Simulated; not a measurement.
## KRb2ScF6: a ladder of calculations

Cell of run 1: a measured structure from the Crystallography Open Database (COD).

Space group P2_1/c (No. 14); a = 6.3630, b = 6.3490, c = 11.0074 Å, β = 125.21°.

| site | Wyckoff | site symmetry | x | y | z |
| --- | --- | --- | --- | --- | --- |
| K | 2d | -1 | 0.5000 | 0.0000 | 0.5000 |
| Rb | 4e | 1 | 0.7550 | 0.9790 | 0.2510 |
| Sc | 2a | -1 | 0.0000 | 0.0000 | 0.0000 |
| F9 | 4e | 1 | 0.2790 | 0.0110 | 0.2210 |
| F13 | 4e | 1 | 0.7770 | 0.1890 | 0.0290 |
| F17 | 4e | 1 | 0.1530 | 0.2560 | 0.9690 |

One atom of each set is listed.

Relaxed positions (PBE, cell held):

K (0.5000, 0.0000, 0.5000)
Rb (0.7550, 0.9692, 0.2503)
Sc (0.0000, 0.0000, 0.0000)
F9 (0.2875, 0.0168, 0.2199)
F13 (0.7782, 0.1843, 0.0340)
F17 (0.1427, 0.2593, 0.9635)

All runs are DFT with the program (plane waves and PAW, scalar-relativistic unless spin–orbit coupling is named, Γ-centred meshes, Fermi–Dirac smearing where given) in this cell.

Run 1: PBE, atoms as given; 420 eV, 4×3×3 k-points, smearing 0.02 eV.
Run 2: PBE, atoms relaxed; 420 eV, 4×3×3 k-points, smearing 0.02 eV.
Run 3: r2SCAN, at the relaxed atoms; 500 eV, 4×3×3 k-points, smearing 0.02 eV.

```
run  Rb V_zz (η)   Sc V_zz (η)  F9 V_zz (η)  F13 V_zz (η)  F17 V_zz (η)
  1  2.09 (0.90)  -0.12 (0.98)  1.82 (0.15)   1.79 (0.28)   1.87 (0.29)
```

The results of the other runs, out of order. V_zz in 10²¹ V/m²; 5 of the 6 sets of like atoms are followed.

```tsv
result	Rb V_zz (η)	Sc V_zz (η)	F9 V_zz (η)	F13 V_zz (η)	F17 V_zz (η)
A	-2.24 (0.82)	0.16 (0.59)	2.05 (0.14)	2.00 (0.29)	2.06 (0.29)
B	-2.37 (0.83)	0.16 (0.63)	1.86 (0.17)	1.81 (0.35)	1.87 (0.35)
```

**Question.** Which result belongs to which run?

**Answer.** A is run 2, B is run 3. Taken one at a time, the positions of the atoms (as given or relaxed) move the tensors on these sites by up to 0.38 (largest principal value of the change, on Rb), the functional (r2SCAN with its higher cutoff) by 0.20 (F13). On some sites the largest principal value moves to another axis from run to run, and the sign of V_zz can flip with it. On Rb η is near 1, so the change of sign is little more than a relabelling of axes.

Without spin–orbit coupling (the program notes it for Rb) the gradients can shift by some per cent, and by up to a factor of two, as the program warns.

Cost: 3 timed runs behind this (inputs of 20 atoms) took 47 s to 2.2 min of wall time each, on one thread of Arm Neoverse V2. Launch command: `dft run input.yaml --threads 1 --pin off --max-ram 3072MiB --backend cpu --events-out ev --progress --plain --runs-dir out`. The hosts were shared with other jobs. The program was a development build.
